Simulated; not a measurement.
Here is a calculation.

input.yaml

```yaml
crystal:
  lattice:
    - [-1.9342985994, 1.9342985994, 3.2021112425]
    - [1.9342985994, -1.9342985994, 3.2021112425]
    - [1.9342985994, 1.9342985994, -3.2021112425]
  atoms:
    - { symbol: Ca, position: [0.0, 0.0, 0.0] }
    - { symbol: C, position: [0.40210728, 0.40210728, 0.0] }
    - { symbol: C, position: [0.59789272, 0.59789272, 0.0] }
hamiltonian:
  xc: pbe
  pseudopotentials: { kind: paw }
kpoints:
  mp_grid: { grid: [8, 8, 8] }
scf:
  occupations: { method: fixed }
phonons:
  method: dfpt
  dielectric: true
  rigid_motions: translations
```

Potentials or basis: built-in PAW.

The run is started by

```sh
$ dft run input.yaml --threads 2 --pin off --max-ram 5632MiB --backend cpu --events-out ev --progress --plain --runs-dir out
```

Task: What does it give for the electronic dielectric tensor (diagonal)?

Result: 3.61, 3.61, 4.65.

Task: Predict the Born charges (mean of the diagonal).

Result: Ca +2.26; C -1.13 e.

Task: Predict the band gap on the k mesh.

Result: 1.34 eV, indirect (least direct gap 2.37 eV).

Static dielectric tensor, electrons and zone-centre modes:
```
11.33  0.00  0.00
 0.00 11.33  0.00
 0.00  0.00  8.02
```

A k mesh can miss the band edges. PBE gaps usually lie below the measured ones, often by a third to a half.

Run time: the PBE phonon run behind this took 2.8 min of wall time on 2 threads of Intel Xeon at 2.5 GHz (Skylake/Cascade Lake), with a peak memory of 0.65 GiB. The host was shared, and the program was a development build.
